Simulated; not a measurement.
A plane-wave DFT run (scalar-relativistic PAW potentials unless the input names others): input and command.

```yaml
crystal:
  lattice:
    - [6.7557930124, -2.0057146901, 0.0106910109]
    - [6.7557930124, 2.0057146901, 0.0106910109]
    - [-0.0545007027, 0.0, 4.1558909793]
  atoms:
    - { symbol: Nb, position: [0.8533779805, 0.8533779805, 0.9376219976] }
    - { symbol: Nb, position: [0.1466220195, 0.1466220195, 0.0623780024] }
    - { symbol: O, position: [0.8511423768, 0.8511423768, 0.4867474222] }
    - { symbol: O, position: [0.1488576232, 0.1488576232, 0.5132525778] }
    - { symbol: O, position: [0.0, 0.0, 0.0] }
    - { symbol: O, position: [0.6848451588, 0.6848451588, 0.0037574677] }
    - { symbol: O, position: [0.3151548412, 0.3151548412, 0.9962425323] }
basis:
  ecutwfc: 420
kpoints:
  mp_grid: { grid: [8, 8, 8] }
hamiltonian:
  xc: pbesol
scf:
  occupations: { method: gaussian, width: 0.05 }
  convergence: { dr2_threshold: 0.0 }
  max_iter: 80
output:
  forces: true
  eigenvalues: true
  stress: true
```

```bash
dft run input.yaml --threads 2 --pin off --max-ram 5120MiB --backend cpu --events-out ev --progress --plain --runs-dir out
```

Task: What is wrong with this input?

Result: The program refuses it, because of an SCF threshold below what rounding errors let most runs reach (scf.convergence.dr2_threshold: not typed → 0.0). Without that key it is accepted.

Abridged log:
```
Error: invalid value for `scf.convergence.dr2_threshold`: must be finite and > 0; got 0 eV
```